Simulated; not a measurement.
Does relaxation matter for the field gradients of MgF2 with Cl replacing F?

Start: a supercell of MgF2 (space group Pnnm) built from a computed structure from the Materials Project (it need not be an observed phase), with all atoms left at the host's positions.

```cif
data_structure
_symmetry_space_group_name_H-M 'P 1'
_symmetry_Int_Tables_number 1
_cell_length_a 6.6322
_cell_length_b 6.6322
_cell_length_c 9.2770
_cell_angle_alpha 90.000
_cell_angle_beta 90.000
_cell_angle_gamma 88.888
_cell_volume 407.98
loop_
_atom_site_label
_atom_site_type_symbol
_atom_site_fract_x
_atom_site_fract_y
_atom_site_fract_z
_atom_site_occupancy
Mg1 Mg 0.50000 0.00000 0.16667 1
Mg2 Mg 0.50000 0.00000 0.50000 1
Mg3 Mg 0.50000 0.00000 0.83333 1
Mg4 Mg 0.00000 0.50000 0.16667 1
Mg5 Mg 0.00000 0.50000 0.50000 1
Mg6 Mg 0.00000 0.50000 0.83333 1
Mg7 Mg 0.00000 0.00000 0.00000 1
Mg8 Mg 0.00000 0.00000 0.33333 1
Mg9 Mg 0.00000 0.00000 0.66667 1
Mg10 Mg 0.50000 0.50000 0.00000 1
Mg11 Mg 0.50000 0.50000 0.33333 1
Mg12 Mg 0.50000 0.50000 0.66667 1
Cl13 Cl 0.48282 0.69699 0.16667 1
F14 F 0.48282 0.69699 0.50000 1
F15 F 0.48282 0.69699 0.83333 1
F16 F 0.98282 0.19699 0.16667 1
F17 F 0.98282 0.19699 0.50000 1
F18 F 0.98282 0.19699 0.83333 1
F19 F 0.51718 0.30301 0.16667 1
F20 F 0.51718 0.30301 0.50000 1
F21 F 0.51718 0.30301 0.83333 1
F22 F 0.01718 0.80301 0.16667 1
F23 F 0.01718 0.80301 0.50000 1
F24 F 0.01718 0.80301 0.83333 1
F25 F 0.30301 0.01718 0.00000 1
F26 F 0.30301 0.01718 0.33333 1
F27 F 0.30301 0.01718 0.66667 1
F28 F 0.80301 0.51718 0.00000 1
F29 F 0.80301 0.51718 0.33333 1
F30 F 0.80301 0.51718 0.66667 1
F31 F 0.69699 0.98282 0.00000 1
F32 F 0.69699 0.98282 0.33333 1
F33 F 0.69699 0.98282 0.66667 1
F34 F 0.19699 0.48282 0.00000 1
F35 F 0.19699 0.48282 0.33333 1
F36 F 0.19699 0.48282 0.66667 1
```

Atom numbers follow the list; atoms alike are taken as one site, whose name carries the number of the first.

All values are calculated (DFT, PBE, plane waves and PAW, scalar-relativistic, 420 eV cutoff, Γ-centred 3×3×2 k-points, Fermi–Dirac smearing 0.01 eV), not measured.

The largest force at the start is 5.1 eV/Å. Relaxing the ions at fixed cell moves them by 0.285 Å at most (atom 1, Mg) and 0.119 Å rms.

| site | atom | moved (Å) | first shell before | first shell after | V_zz before (10²¹ V/m²) | η before |
| --- | --- | --- | --- | --- | --- | --- |
| Mg1 | 1 | 0.285 | 5 F at 2.02–2.03 Å, 1 Cl at 2.02 Å | 5 F at 1.84–2.09 Å, 1 Cl at 2.22 Å | -1.91 | 0.54 |
| Mg2 | 2 | 0.045 | 6 F at 2.02–2.03 Å | 6 F at 2.00–2.02 Å | 0.66 | 0.37 |
| Mg4 | 4 | 0.011 | 6 F at 2.02–2.03 Å | 6 F at 2.01–2.06 Å | 0.66 | 0.44 |
| Mg5 | 5 | 0.032 | 6 F at 2.02–2.03 Å | 6 F at 1.99–2.02 Å | 0.66 | 0.41 |
| Mg9 | 9 | 0.053 | 6 F at 2.02–2.03 Å | 6 F at 2.00–2.03 Å | 0.66 | 0.38 |
| Mg10 | 10 | 0.204 | 5 F at 2.02–2.03 Å, 1 Cl at 2.03 Å | 5 F at 1.94–2.04 Å, 1 Cl at 2.32 Å | -1.68 | 0.29 |
| Mg12 | 12 | 0.014 | 6 F at 2.02–2.03 Å | 6 F at 1.99–2.01 Å | 0.65 | 0.39 |
| Cl | 13 | 0.238 | 3 Mg at 2.02–2.03 Å | 3 Mg at 2.22–2.32 Å | -2.90 | 0.39 |
| F14 | 14 | 0.078 | 3 Mg at 2.02–2.03 Å | 3 Mg at 1.99–2.00 Å | -5.05 | 0.43 |
| F19 | 19 | 0.109 | 3 Mg at 2.02–2.03 Å | 3 Mg at 1.84–2.00 Å | -4.72 | 0.16 |
| F22 | 22 | 0.119 | 3 Mg at 2.02–2.03 Å | 3 Mg at 2.02–2.05 Å | -5.20 | 0.36 |
| F25 | 25 | 0.143 | 3 Mg at 2.02–2.03 Å | 3 Mg at 2.01–2.09 Å | -5.24 | 0.38 |
| F31 | 31 | 0.188 | 3 Mg at 2.02–2.03 Å | 3 Mg at 2.02 Å | -5.22 | 0.39 |

Problem. What are V_zz and η after the relaxation?

Solution. 

```json
{"site": "Mg1", "atom": "1", "V_zz after": "-2.28", "η after": "0.52", "change of V_zz": "-0.37"}
{"site": "Mg2", "atom": "2", "V_zz after": "-0.61", "η after": "0.85", "change of V_zz": "–"}
{"site": "Mg4", "atom": "4", "V_zz after": "0.92", "η after": "0.09", "change of V_zz": "+0.26"}
{"site": "Mg5", "atom": "5", "V_zz after": "-0.61", "η after": "0.83", "change of V_zz": "–"}
{"site": "Mg9", "atom": "9", "V_zz after": "0.62", "η after": "0.62", "change of V_zz": "-0.04"}
{"site": "Mg10", "atom": "10", "V_zz after": "-0.93", "η after": "0.50", "change of V_zz": "+0.75"}
{"site": "Mg12", "atom": "12", "V_zz after": "-0.41", "η after": "0.30", "change of V_zz": "–"}
{"site": "Cl", "atom": "13", "V_zz after": "-4.72", "η after": "0.14", "change of V_zz": "-1.82"}
{"site": "F14", "atom": "14", "V_zz after": "-4.95", "η after": "0.71", "change of V_zz": "+0.10"}
{"site": "F19", "atom": "19", "V_zz after": "-4.49", "η after": "0.67", "change of V_zz": "+0.23"}
{"site": "F22", "atom": "22", "V_zz after": "-5.57", "η after": "0.37", "change of V_zz": "-0.37"}
{"site": "F25", "atom": "25", "V_zz after": "-5.42", "η after": "0.38", "change of V_zz": "-0.18"}
{"site": "F31", "atom": "31", "V_zz after": "-5.08", "η after": "0.31", "change of V_zz": "+0.14"}
```

The largest change of V_zz along a kept axis is on Cl, from -2.90 to -4.72. In per cent, |V_zz| changes by -45 to +38 on Mg, +62 on Cl, -5 to +7 on F (all sites that start above 0.5, bar those whose gradient vanishes or changes sign or whose main axis turns by over 40°). Where |V_zz| stays above 0.1 and the axes keep their order, η moves most on F14, from 0.43 to 0.71. On F19, Cl, Mg4 V_xx and V_yy change places (or their axes turn by over 50°), so the two values of η hide a larger change. On Mg2, Mg5, Mg12 the largest principal value lies along another axis in the second run, so the two V_zz can't be compared directly. The table leaves out 11 of the 24 sites, with |V_zz| up to 5.33; their tensors move by 0.94 at most along any direction. The statements above cover all sites. The host's own positions weren't relaxed first, so part of the change far from the defect can be the host's relaxation.

The defect repeats with the cell of 36 atoms, so it feels its images: sites between two images don't show the values beside a lone defect, and zeros or small values of η there can come from the images' arrangement. F and Mg carry a gradient in the pure host already, so the values there aren't the defect's effect alone.
Before: The cell keeps the host's lattice, where the PBE pressure is 5 GPa. The neighbours have not yet relaxed around the defect (largest force 5.1 eV/Å), so the values at and beside it are those of a strained start, not of the defect in a real crystal.
After: The relaxation keeps the site symmetry m of the start, so the impurity can move only within its mirror plane; a start off the site could end lower.

Timing: of two timed runs behind this (inputs of 36 atoms), the shorter took 2 min of wall time and the longer 8.8 min, on one thread of Arm Neoverse V2. Launch command: `dft run input.yaml --threads 1 --pin off --max-ram 3072MiB --backend cpu --events-out ev --progress --plain --runs-dir out`. The machines were shared, so the times are rough. The program was a development build.
